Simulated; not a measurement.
# Computed properties of LaGaO3 (R-3c)

All numbers come from a plane-wave code. Non-magnetic throughout; all numbers are computed.

Structure: LaGaO3 (started from an entry of an open crystallographic database), at its r2SCAN minimum. The symmetry is R-3c (No. 167, trigonal); a = 5.531 Å, c = 13.351 Å in the conventional setting, 11.79 Å³ an atom. La has 9 O at 2.43–2.76 Å; Ga has 6 O at 1.98 Å; O has 2 Ga at 1.98 Å and 3 La at 2.43–2.76 Å.

```cif
data_structure
_symmetry_space_group_name_H-M 'R-3c:H'
_symmetry_Int_Tables_number 167
_cell_length_a 5.5308
_cell_length_b 5.5308
_cell_length_c 13.3513
_cell_angle_alpha 90.000
_cell_angle_beta 90.000
_cell_angle_gamma 120.000
_cell_volume 353.70
loop_
_atom_site_label
_atom_site_type_symbol
_atom_site_symmetry_multiplicity
_atom_site_Wyckoff_symbol
_atom_site_fract_x
_atom_site_fract_y
_atom_site_fract_z
_atom_site_occupancy
La1 La 6 a 0.33333 0.66667 0.91667 1
Ga1 Ga 6 b 0.00000 0.00000 0.00000 1
O1 O 18 e 0.56106 0.00000 0.25000 1
```

Relaxed lattice by functional, symmetry kept:

| functional | k mesh | a (Å) | c (Å) | volume (Å³/atom) |
| --- | --- | --- | --- | --- |
| PBE | 6×6×6 | 5.595 | 13.461 | 12.16 |
| r2SCAN | 6×6×6 | 5.531 | 13.351 | 11.79 |

On this one geometry the levels give:
```csv
level,k mesh,gap (eV),kind,edges,least direct gap (eV)
PBE,6×6×6,3.71,indirect,Γ–S₀ (0.90) → Γ,3.85
PBE+SOC,6×6×6,3.71,indirect,Γ–S₀ (0.91) → Γ,3.84
r2SCAN,6×6×6,4.44,indirect,Γ–S₀ (0.91) → Γ,4.59
HSE06,4×4×4,5.47,indirect,Γ–S₀ (0.91) → Γ,5.60
PBE0,4×4×4,6.21,indirect,Γ–S₀ (0.91) → Γ,6.34
```
PBE: smearing of 0.02 eV; the others have fixed occupations.
Wave cutoffs: 420 eV, 500 eV (r2SCAN).
Points off the special ones are mesh points or PBE's searched band edges, reused at the other levels.

The HSE06 gap is indirect, 5.47 eV (Γ–S₀ (0.91 of the way from Γ) to Γ), below the direct gap of 5.60 eV at Γ. Spin-orbit coupling changes the PBE gap by -0.001 eV, to 3.71 eV.

r2SCAN covers 42 % of the step from PBE to HSE06. For gaps to 0.1 eV, spin-orbit coupling (up to 0.016 eV on PBE's least or direct gap) can be left out. Among these functionals the gap stays indirect.

r2SCAN (ground state on 6×6×6): ε∞: 4.72 along x and y, 4.50 along z. Born charges, averaged over directions: La +4.30, Ga +3.33, O -2.54 e. The program notes that the ground state's band table doesn't vouch for all the bands that the response reads.

Only the levels marked +SOC include spin-orbit coupling.

The meshes of the hybrids are coarse, so their gaps aren't converged to the digits shown.

Cost: 8 timed runs behind this (inputs of 10 atoms) took 8.5 s to 1.7 min of wall time each (median 43 s), on 2 threads of AMD EPYC 7R13 (Zen 3), plus one NVIDIA H100 GPU for 4 of the runs. Among them: PBE band structure, 8.5 s on 2 threads; r2SCAN single point, 11 s on 2 threads; PBE relaxation, 33 s on 2 threads; r2SCAN relaxation, 56 s on 2 threads; HSE06 single point, 70 s on one NVIDIA H100 GPU, with 2 threads; PBE0 single point, 1.7 min on one NVIDIA H100 GPU, with 2 threads. This isn't a like-for-like benchmark. The hosts were shared, so the times are rough. The program was a development build.
